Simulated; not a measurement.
**Property card for C**

Method: DFT PBE, scalar-relativistic, plane waves, PAW.

Settings: cutoff 420 eV, Γ-centred mesh 12×12×12 on the computed 10-atom cell, Gaussian smearing of 0.02 eV; no spin polarisation.

The structure is relaxed at this level of theory with its symmetry kept.

```cif
data_structure
_symmetry_space_group_name_H-M 'R-3m:H'
_symmetry_Int_Tables_number 166
_cell_length_a 2.5195
_cell_length_b 2.5195
_cell_length_c 31.1005
_cell_angle_alpha 90.000
_cell_angle_beta 90.000
_cell_angle_gamma 120.000
_cell_volume 170.97
loop_
_atom_site_label
_atom_site_type_symbol
_atom_site_symmetry_multiplicity
_atom_site_Wyckoff_symbol
_atom_site_fract_x
_atom_site_fract_y
_atom_site_fract_z
_atom_site_occupancy
C1 C 6 c 0.33333 0.66667 0.69149 1
C2 C 6 c 0.33333 0.66667 0.77535 1
C3 C 6 c 0.33333 0.66667 0.82503 1
C4 C 6 c 0.66667 0.33333 0.70819 1
C5 C 6 c 0.66667 0.33333 0.75865 1
```

```
Space group                                                       : R-3m (No. 166)
Volume per atom                                                   : 5.70 Å³
Formation energy from the elements' standard states (uncorrected) : +0.144 eV/atom
Kohn–Sham band gap                                                : 4.48 eV
Löwdin character of the top 1 eV of the valence band              : C 2p 99 %
Löwdin character of the lowest 1 eV of the conduction band        : C 2p 55 %, C 2s 35 %, unprojected 10 %
```

Cost: 1 run of about 7.4 core-minutes, on AMD EPYC 7R43 (Zen 3) (shared hosts).